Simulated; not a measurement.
AlAs, space group Fm-3m, a phonon calculation by linear response

Program: the program's Python interface.

`run_dfpt.py`
```python
'''Zone-centre and zone-boundary phonons of AlAs by linear response.'''

from pathlib import Path
import logging
import sys

import dft as az
import numpy as np
from pymatgen.core import Lattice, Structure
from pymatgen.io.ase import AseAtomsAdaptor

logging.basicConfig(stream=sys.stdout, format='%(levelname)s:%(name)s:%(message)s')
log = logging.getLogger('alas')
log.setLevel(logging.INFO)

pmg_structure = Structure(
    Lattice([(0.0, 2.64846, 2.64846), (2.64846, 0.0, 2.64846), (2.64846, 2.64846, 0.0)]),
    ['Al', 'As'],
    [
        (0.5, 0.5, 0.5),
        (0.0, 0.0, 0.0),
    ],
)
system = az.Crystal.from_ase(AseAtomsAdaptor.get_atoms(pmg_structure))

calculation = (
    system.calculation()
    .occupations('fermi_dirac', width=0.05)  # the run then minimises F = E - TS
    .functional('LDA')
    .kpoints(6, 6, 6)  # the mesh must be finer for metals
    .phonons('dfpt', points=[(0, 0, 0), (0.5, 0.5, 0.5), (0.5, 0.5, 0)])
)
out = calculation.run(threads=1, runs_dir='runs')
ph = out.phonons

for q in ph.qpoints:
    print('q =', np.round(q.q_frac, 3), '1/cm:', ' '.join(f'{w:.1f}' for w in q.omega_inv_cm))
```

Running `python run_dfpt.py` prints:
```text
DeckWarning: basis.ecutwfc = 420 eV, auto-derived from the records' recommended cutoffs: set by Al (normal level)
q = [0. 0. 0.] 1/cm: -0.0 -0.0 0.0 174.7 174.7 174.7
q = [0.5 0.5 0.5] 1/cm: 97.0 97.0 159.6 161.0 161.0 219.1
q = [0.5 0.5 0. ] 1/cm: -51.1 -51.1 74.2 186.4 193.0 193.0
```
(Warnings from the package without file and line.)

Caveats:
- The cell isn't relaxed first, so the values belong to this volume.
- The mesh is modest for a metal, so energies can be off by several to tens of meV an atom and pressures by half a GPa or more; differences at equal mesh fare better.
- A negative frequency stands for an imaginary mode.
- No non-analytic term is added, so at the zone centre the longitudinal optical modes of a polar crystal aren't split off.
- The structure comes from a database of computed cells and needn't be a stable or known phase.
- The structure is taken as given; imaginary modes can come from an unrelaxed or unstable start.
- Wall time of the script: 20 s on 1 thread of Arm Neoverse V1, with other jobs on the host, peak memory 0.55 GiB.
